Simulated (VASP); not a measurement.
A run of VASP 6.6.1 is set up as follows.

Contents of INCAR:

```
SYSTEM = SiC
PREC = Accurate
ENCUT = 520
EDIFF = 1E-6
ISMEAR = 0
SIGMA = 0.03
LREAL = .False.
LASPH = .True.
NELM = 100
ALGO = Normal
ISIF = 2
LWAVE = .False.
LCHARG = .False.
GGA = PE
NBANDS = 11
```

KPOINTS

```
regular mesh
0
Gamma
  10 10 10
  0 0 0
```

File POSCAR:

```
SiC
1.0
    0.0000000000      2.1790000000      2.1790000000
    2.1790000000      0.0000000000      2.1790000000
    2.1790000000      2.1790000000      0.0000000000
Si C
1 1
Direct
    0.0000000000      0.0000000000      0.0000000000
    0.7500000000      0.7500000000      0.7500000000
```

Potentials or basis: VASP PAW PBE potentials, release 64 (Si, C).

Launch:

```bash
$ cat potpaw_PBE.64/Si/POTCAR potpaw_PBE.64/C/POTCAR > POTCAR
$ mpirun -np 1 vasp_std > vasp.out
```

**Question.** What does it give for the band gap on the k mesh?

**Answer.** 1.36 eV, indirect (least direct gap 4.54 eV).

**Question.** Predict the pressure.

**Answer.** 3.2 GPa.

**Experimental background.**

From “Insight into the structural, elastic and electronic properties of a new orthorhombic 6O-SiC polytype”, 2020, pmc:7200658, for a bulk crystal of SiC: band gap 2.4 eV (indirect).

Measured gap of SiC: 2.4 eV (indirect; quoted in “Insight into the structural, elastic and electronic properties of a new orthorhombic 6O-SiC polytype”, 2020, pmc:7200658). This calculation gives 1.36 eV (-1.04 eV). The value is that of PBE on a finite k mesh, which can miss the band edges, without temperature or zero-point motion. Semilocal functionals fall short of measured gaps as a rule.

The PBE single point behind this (2 atoms in its input) took 6.8 s (wall time) on one MPI rank of Intel Xeon Platinum 8488C (Sapphire Rapids). The host was shared with other jobs, which can slow a run.
